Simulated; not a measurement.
**A point defect in Be2C**

Computed with DFT PBE, scalar-relativistic, plane waves, PAW. Settings: 420 eV cutoff, 2×2×2 k-mesh, shifted by half a step, Gaussian smearing of 0.01 eV, collinear spin in charge +1, -1 alone.

Host crystal, relaxed:

```
Be C
1.0
     0.00000    2.16420    2.16420
     2.16420    0.00000    2.16420
     2.16420    2.16420    0.00000
Be C
2 1
Direct
  0.75000 0.75000 0.75000
  0.25000 0.25000 0.25000
  0.00000 0.00000 0.00000
```

Supercell of 48 atoms, rows in host cell vectors: -3 1 1; 1 1 -3; 1 -3 1. Atoms relax at the host's cell, keeping the symmetry that the supercell leaves at the site. The cell is small, so energies carry finite-size errors of tenths of an eV. The host's Kohn–Sham gap is 1.17 eV. Atoms are taken from and returned to the elements' standard states. Charged cells are corrected for image charges with the computed static dielectric tensor (mean 14.9) and aligned with the host's potential at far atoms (alignment terms reach 0.70 eV; the program doubts the alignment in some charges, where it is up to 0.70 eV). No band-filling term is added, and the Fermi level counts from the host's valence band top.

The defect is a foreign atom on a Be site at (0.750, 0.750, 0.750) of the host cell.

```json
{"charge": "+1", "E_f at the valence band top (eV)": "8.68", "over the neutral state (eV)": "1.27", "moment (μB)": "1.00", "largest move (Å)": "0.25", "atoms near the site": "4 C at 2.12 Å, 6 Be at 2.33 Å"}
{"charge": "0", "E_f at the valence band top (eV)": "7.41", "over the neutral state (eV)": "0.00", "moment (μB)": "0.00", "largest move (Å)": "0.25", "atoms near the site": "4 C at 2.12 Å, 6 Be at 2.33 Å"}
{"charge": "-1", "E_f at the valence band top (eV)": "9.07", "over the neutral state (eV)": "1.66", "moment (μB)": "0.50", "largest move (Å)": "0.25", "atoms near the site": "4 C at 2.12 Å, 6 Be at 2.33 Å"}
```

Among the charges computed the stable one is 0 at the valence band top and stays so across the gap. In charge +1, -1 the extra carrier would gain by moving to a band edge of the host, so it isn't bound in the gap. In charge +1, -1 the cell has partly filled bands: a level of the defect may be part filled, the carrier may sit in the host's bands, or levels may cross between the k points, so transitions that involve it are doubtful. Fractional moments come from partly filled bands of the small cell.

Question: Which element is it? Judge by the nearest distance in charge 0 and covalent radii.
A. O
B. N
C. F
D. H
E. Ca

Answer: E. The nearest neighbour is C at 2.12 Å, and the summed covalent radii with C are 2.52 Å for Ca, 1.33 Å for F, 1.07 Å for H, 1.47 Å for N, 1.42 Å for O, so Ca fits best. Bonds can miss such sums by a tenth of an ångström or more.

Timing: 7 of the runs behind this took 2.5 to 34 s of wall time each (median 4 s), on 1 to 4 threads of Arm Neoverse V1 (where recorded). Of these: PBE single point, 3.2 s on 4 threads; PBE relaxation (3 runs), 18 to 34 s each on 4 threads. Launch command of the longest: `dft run input.yaml --threads 4 --pin off --max-ram 6144MiB --backend cpu --events-out ev --progress --plain --runs-dir out`. This isn't a like-for-like benchmark. Some machines were shared, so the times are rough. The program was a development build.
